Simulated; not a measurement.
## What a change of settings does to a run on Na$_{2}$Se

The cell is COD entry 1011378, as deposited and not checked against the literature; nothing was relaxed. It is an old determination, and later ones may differ.

First run: DFT, PBE, PAW with the program's default frozen-core files, scalar-relativistic.

Command: `dft run input.yaml --threads 1 --pin off --max-ram 3072MiB --backend cpu --events-out ev --progress --plain --runs-dir out` The run took about 24 s on 1 thread of a shared machine.

```yaml
crystal:
  lattice:
    - [0.0, 3.4045, 3.4045]
    - [3.4045, 0.0, 3.4045]
    - [3.4045, 3.4045, 0.0]
  atoms:
    - { symbol: Na, position: [0.25, 0.25, 0.25] }
    - { symbol: Na, position: [0.75, 0.75, 0.75] }
    - { symbol: Se, position: [0.0, 0.0, 0.0] }
kpoints:
  mp_grid: { grid: [6, 6, 6] }
  band_path:
    path:
      - [0.0, 0.0, 0.0]
      - [0.5, 0.0, 0.5]
      - [0.625, 0.25, 0.625]
      - [0.375, 0.375, 0.75]
      - [0.0, 0.0, 0.0]
      - [0.5, 0.5, 0.5]
      - [0.5, 0.25, 0.75]
      - [0.5, 0.0, 0.5]
    npoints: 8
scf:
  occupations: { method: fermi_dirac, width: 0.02 }
hamiltonian:
  xc: pbe
  pseudopotentials: { kind: paw }
output:
  forces: true
  stress: true
  eigenvalues: true
  efg: { contact_densities: true }
  populations: true
  bader: true
  dos: { projected: true, de: 0.2, e_range: [-14, 8] }
  write_density: true
  write_potential: true
  elf: true
  volumetric_format: npy
```

Result: converged; pressure 0.43 GPa; gap on the k mesh 2.06 eV; 6 SCF iterations.

The input is then changed:

```diff
@@ -26,4 +26,5 @@
   xc: pbe
   pseudopotentials: { kind: paw }
+  dispersion: d4
 output:
   forces: true
@@ -32,9 +33,3 @@
   efg: { contact_densities: true }
   populations: true
-  bader: true
-  dos: { projected: true, de: 0.2, e_range: [-14, 8] }
-  write_density: true
-  write_potential: true
-  elf: true
-  volumetric_format: npy
```

Q: Predict the outcome of the changed run.

A: It converged; pressure -0.20 GPa; gap on the k mesh 2.06 eV; 6 SCF iterations.

The results part of its log:

```
SCF 1 converged in 6 iterations: F = -8445.377109 eV  dr2 = 6.45e-8
  greatest PAW one-centre occupation: 1.000 electrons in one spin orbital (limit 2), on the Se atom at site 2 (counted from 0), in its partial waves of l = 2
NSCF: frozen V_eff on 57 k-points
SCF converged after 6 iterations
Free energy (F): -8445.377109 eV
Harris-Foulkes:  -8445.377109 eV  (|F-HF|=5.33e-8)
Internal energy: -8445.377109 eV  (E = F + TS)
E sigma→0 (E₀):  -8445.377109 eV
Fermi energy:    3.739921 eV
--- Per-component energies (eV) ---
  E_band       = -857.874238
  E_kinetic    = 361.680546
  E_local      = -5443.588975  (includes V_loc(G=0)·N_el)
  E_nonlocal   = -365.845168
  E_hartree    = 2325.061087
  E_xc         = -183.531643
  E_vxc        = -200.158013  (∫ρ·V_xc dr)
  E_paw        = -2437.331693  (= ΣΔE_a)
  E_vpaw       = 139.929485  (= ΣTr[D̂ρ^β])
  E_aug_tail   = -0.000632  (compensation charges beyond the density's cutoff)
  E_ewald      = -2701.571641
  E_disp       = -0.248989  (pairwise vdW)
  E_smearing   = -0.000000  (= −TS)
  E_closure    = -0.000000  (closes the sum)
  Σ components = -8445.377109   (vs F -8445.377109, Δ=0.00e0)
--- Forces (eV/Å), atoms counted from 1 ---
  atom   1  Na     0.00000000     0.00000000    -0.00000000
  atom   2  Na     0.00000000    -0.00000000    -0.00000000
  atom   3  Se    -0.00000000     0.00000000     0.00000000
  max |Σ_I F_I| component: 1.85e-17 eV/Å
--- Stress (GPa, compression-positive) ---
       -0.200759       0.000000       0.000000
       -0.000000      -0.200759       0.000000
       -0.000000      -0.000000      -0.200759
  P = ⅓ Tr σ = -0.2008 GPa (-2.008 kbar)
--- PAW observables at the nuclei: V_zz in 10²¹ V/m², potentials from the cell's mean, atoms counted from 1 ---
  atom   1  Na V_zz =    +0.000000   η = 0.0000   by run symmetry: forbidden
            electrostatic potential = -975.050745 V   contact ρ = 5905.177744 e/Å³
  atom   2  Na V_zz =    +0.000000   η = 0.0000   by run symmetry: forbidden
            electrostatic potential = -975.050745 V   contact ρ = 5905.177744 e/Å³
  atom   3  Se V_zz =    -0.000000   η = 0.0000   by run symmetry: forbidden
            electrostatic potential = -4705.933382 V   contact ρ = 262869.756261 e/Å³
--- Band table (eV; the first three rows and the last of 16) ---
  k-point 0: bands = ["-47.9233", "-47.9164", "-42.4489", "-42.4489", "-42.4489", "-42.4463", "-42.4463", "-19.8613", "-19.8613", "-19.8613", "-19.8243", "-19.8243", "-19.8243", "-7.8825", "2.6916", "2.6916", "2.6916", "4.7526", "9.7297", "9.7297", "9.7297"]
  k-point 1: bands = ["-47.9228", "-47.9169", "-42.4489", "-42.4489", "-42.4489", "-42.4463", "-42.4463", "-19.8597", "-19.8590", "-19.8590", "-19.8279", "-19.8269", "-19.8269", "-7.8350", "2.0471", "2.6500", "2.6500", "5.5586", "9.4088", "9.8565", "9.8565"]
  k-point 2: bands = ["-47.9216", "-47.9181", "-42.4489", "-42.4489", "-42.4489", "-42.4463", "-42.4463", "-19.8549", "-19.8525", "-19.8525", "-19.8367", "-19.8339", "-19.8339", "-7.7371", "1.2637", "2.5713", "2.5713", "6.5469", "9.0697", "9.4863", "9.4863"]
  k-point 15: bands = ["-47.9204", "-47.9192", "-42.4489", "-42.4489", "-42.4488", "-42.4463", "-42.4463", "-19.8767", "-19.8708", "-19.8565", "-19.8317", "-19.8182", "-19.8160", "-7.6238", "1.3467", "1.8586", "2.0767", "6.8857", "8.7101", "9.8582", "10.1362"]
--- Löwdin populations: 3 sites ---
  site symbol       q [e]
     0     Na      8.3779
     1     Na      8.3779
     2     Se     17.1640
  spilling = 0.002360 (of n_electrons = 34.000000)
```
